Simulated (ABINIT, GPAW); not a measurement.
Given: the input of a run of GPAW 26.7.0 (ASE script) on PdPt. The cell comes from a database or a generator and needn't be the stable form of this composition.

Contents of run.py:

```python
from ase import Atoms
from ase.dft.bandgap import bandgap
from ase.io import write
from ase.units import Bohr, GPa
from gpaw import GPAW, PW, setup_paths
from gpaw.elf import elf_from_dft_calculation

setup_paths.insert(0, '.')

atoms = Atoms(['Pt', 'Pd'],
              cell=[[1.3834012978, 0.7987071117, 4.5603668681],
                    [-1.3834012978, 0.7987071117, 4.5603668681],
                    [0.0, -1.5974142234, 4.5603668681]],
              scaled_positions=[[0.5, 0.5, 0.5],
                                [0.0, 0.0, 0.0]],
              pbc=True)

calc = GPAW(mode=PW(600),
            xc='PBEsol',
            kpts={'size': (11, 11, 11), 'gamma': True},
            occupations={'name': 'fermi-dirac', 'width': 0.05},
            nbands=29,
            convergence={'density': 1e-05, 'energy': 1e-05},
            maxiter=150,
            txt='gpaw.txt')
atoms.calc = calc
energy = atoms.get_potential_energy()
forces = atoms.get_forces()
stress = atoms.get_stress()
calc.write('gs.gpw')
write('result.traj', atoms)
print(f'Energy: {energy:.6f} eV')
print('Forces (eV/A):')
print(forces.round(4))
print('Stress (GPa):', (stress / GPa).round(3))
print('Fermi level:', round(calc.get_fermi_level(), 4), 'eV')
print(f'Gap: {bandgap(calc)[0]:.4f} eV, direct: {bandgap(calc, direct=True)[0]:.4f} eV')

# fields on the real-space grid
write('density.cube', atoms, data=calc.get_pseudo_density() * Bohr**3)
write('potential.cube', atoms, data=calc.get_electrostatic_potential())
write('elf.cube', atoms, data=elf_from_dft_calculation(calc).data)
```

Potentials or basis: PAW data sets generated in the run's folder for this functional, pw.

The run is started by

```bash
$ gpaw-setup -f PBEsol Pd Pt
$ OMP_NUM_THREADS=1 python run.py
```

Task: What does the same run look like in ABINIT 10.8.3 (patched build)? Potentials or basis there: PseudoDojo NC SR PBEsol v0.4.1 standard, cutoff 1143 eV.

Result: As run (cutoffs and basis follow the program's own potentials, and thresholds, step limits or extra output files can differ):

The input run.abi:

```
# Pseudopotentials
pp_dirpath "./"
pseudos "Pt.upf, Pd.upf"

# Structure
acell 4.8320469961 4.8320469961 4.8320469961 Angstrom
rprim
     0.2862971529     0.1652937383     0.9437753548
    -0.2862971529     0.1652937383     0.9437753548
     0.0000000000    -0.3305874766     0.9437753548
ntypat 2
znucl 78 46
natom 2
typat 1 2
xred
     0.5000000000     0.5000000000     0.5000000000
     0.0000000000     0.0000000000     0.0000000000

# Plane-wave basis
ecut 42.0

# k points
kptopt 1
ngkpt 11 11 11
nshiftk 1
shiftk 0.0 0.0 0.0

# Exchange and correlation
ixc -116133

# Bands and occupations
nband 22
occopt 3
tsmear 0.00183747

# SCF cycle
nstep 100
tolvrs 1.0e-10

# Output
iomode 3
prtwf 0
prtden 0
prteig 0
prtebands 0
enunit 2
```

Potentials or basis: PseudoDojo NC SR PBEsol v0.4.1 standard.

Launch:

```bash
$ abinit run.abi > log 2>&1
```

Both were run:

|  | GPAW | ABINIT |
| --- | --- | --- |
| Pressure | -5.5 GPa | -6.1 GPa |

The potentials hold 32 and 36 valence electrons a cell.

Pressure is positive in compression.

Wall times with 2 atoms in the input: PBEsol single point in GPAW, 3.8 min, on one thread of Arm Neoverse V1. The hosts were shared with other jobs.
